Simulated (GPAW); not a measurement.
SrGeO3:

```
CELL_PARAMETERS angstrom
3.85681 0.00000 0.00000
0.00000 3.85681 0.00000
0.00000 0.00000 3.85681
ATOMIC_POSITIONS crystal
Sr 0.00000 0.00000 0.00000
Ge 0.50000 0.50000 0.50000
O 0.00000 0.50000 0.50000
O 0.50000 0.00000 0.50000
O 0.50000 0.50000 0.00000
```

The cell comes from a database or a generator and needn't be the stable form of this composition.

```yaml
Program: GPAW 26.7.0
Task: single point
Functional: PBE
Potentials_or_basis: GPAW PAW data sets (gpaw-data 1.2.1)
Cutoff: 800 eV
Basis: pw
k_mesh: 7 × 7 × 7
Occupations: fermi-dirac, width 0.05 eV
Spin: no spin polarisation
```

On this cell: pressure 0.4 GPa; largest force zero by symmetry; band gap on the k mesh none (metal or under the smearing width).

The same run follows on a disturbed copy (atoms moved at random, drawn with an rms of 0.05 Å):

```
Sr Ge O
1.0
     3.85681    0.00000    0.00000
     0.00000    3.85681    0.00000
     0.00000    0.00000    3.85681
Sr Ge O
1 1 3
Direct
  0.99800 0.00813 0.00210
  0.49735 0.50428 0.48956
  0.00107 0.48431 0.49943
  0.49954 0.98210 0.50072
  0.50891 0.50216 0.00979
```

Problem. What changes?

Solution. The energy (extrapolated to zero smearing) moves by +17.1 meV/atom; pressure 2.0 GPa; largest force 1.185 eV/Å; band gap on the k mesh none (metal or under the smearing width).

Forces in eV/Å, atoms in the order of the input:
```
Sr   0.025 -0.185 -0.133
Ge   0.110 -0.698  0.810
O   -0.017 -0.015  0.161
O    0.006  1.175  0.157
O   -0.123 -0.277 -0.997
```

Stress tensor (GPa, compression positive):
```
 0.44 -0.03  0.00
-0.03  2.86  0.38
 0.00  0.38  2.57
```

Timing: of two timed runs behind this (PBE single point; inputs of 5 atoms), the shorter needed 28 s of wall time and the longer 3.7 min, on one thread of Intel Xeon 6975P-C (Granite Rapids). The hosts were shared, so the times are rough.
